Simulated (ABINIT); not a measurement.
A calculation with ABINIT 10.8.3 (patched build) of ZnCdSe2 (native input, structure typed inline):

run.abi

```
# Pseudopotentials
pp_dirpath "./"
pseudos "Cd.GGA_PBE-JTH.xml, Se.GGA_PBE-JTH.xml, Zn.GGA_PBE-JTH.xml"

# Structure
acell 3*1.0
rprim
     7.8432180647     0.0000000000     0.0000000000
     0.0000000000     7.8432180647     0.0000000000
     0.0000000000     0.0000000000    11.2664948285
ntypat 3
znucl 48 34 30
natom 4
typat 1 2 2 3
xred
     0.0000000000     0.0000000000     0.0000000000
     0.5000000000     0.0000000000     0.2739225900
     0.0000000000     0.5000000000     0.7260774100
     0.5000000000     0.5000000000     0.5000000000

# Plane-wave basis
ecut 598.650497 eV
pawecutdg 44.0

# k points
kptopt 1
ngkpt 7 7 5
nshiftk 1
shiftk 0.0 0.0 0.0

# Exchange and correlation
ixc 11

# Bands and occupations
nband 22
occopt 3
tsmear 0.00183747

# SCF cycle
nstep 100
tolvrs 1.0e-9

# Output
iomode 3
prtwf 0
prtden 0
prteig 0
prtebands 0
enunit 1
```

Potentials or basis: JTH PAW PBE v2.0.

Run with:

```console
$ abinit run.abi > log 2>&1
```

The cell comes from a database or a generator and needn't be the stable form of this composition.

**Question.** Write the same calculation in another form: ASE script, structure typed inline.

**Answer.** As run:

run.py

```python
import json, os
import numpy as np
from ase.units import GPa
from ase.calculators.abinit import Abinit, AbinitProfile
from ase import Atoms

atoms = Atoms(['Cd', 'Se', 'Se', 'Zn'],
              cell=[[4.15045226, 0.0, 0.0], [0.0, 4.15045226, 0.0], [0.0, 0.0, 5.96197231]],
              scaled_positions=[[0.0, 0.0, 0.0], [0.5, 0.0, 0.27392259], [0.0, 0.5, 0.72607741], [0.5, 0.5, 0.5]],
              pbc=True)

profile = AbinitProfile(command='abinit', pp_paths=[os.path.abspath('pseudos')])
params = dict(
    pps='pawxml', xc='PBE',
    ecut=598.6505,
    pawecutdg=1197.301,
    kptopt=1,
    ngkpt=[7, 7, 5],
    nshiftk=1,
    shiftk=[0.0, 0.0, 0.0],
    ixc=11,
    nband=22,
    occopt=3,
    tsmear=0.05,
    nstep=100,
    tolvrs=1e-09,
    prtwf=0,
    prtden=0,
)

atoms.calc = Abinit(profile=profile, directory='run', **params)
energy = atoms.get_potential_energy()
forces = atoms.get_forces()
stress = atoms.get_stress()
print(f'energy {energy:.6f} eV')
print('forces (eV/A)')
print(np.round(forces, 5))
print('stress (GPa, Voigt, tension positive)', np.round(stress / GPa, 4))
json.dump(dict(energy=energy, forces=forces.tolist(), stress=stress.tolist(), cell=atoms.cell.tolist(), frac=atoms.get_scaled_positions(wrap=False).tolist()), open('results.json', 'w'))
```

Potentials or basis: JTH PAW PBE v2.0.

Run with:

```bash
$ python run.py
```

Both were run:

|  | native input, structure typed inline | ASE script, structure typed inline |
| --- | --- | --- |
| Pressure | 1.7 GPa | 1.7 GPa |
| Largest force | 0.028 eV/Å | 0.028 eV/Å |
| Band gap on the k mesh | 0.78 eV, direct | 0.78 eV, direct |
| Valence electrons inside the program's atomic spheres | Cd 10.45; Se 3.99; Zn 10.72 | Cd 10.45; Se 3.99; Zn 10.72 |

Keys that steer only the numerical path or the files written may differ.

Run times: two timed runs behind this (PBE single point; inputs of 4 atoms) needed 3.2 min of wall time each, on one thread of Arm Neoverse V1. The hosts were shared, so the times are rough.
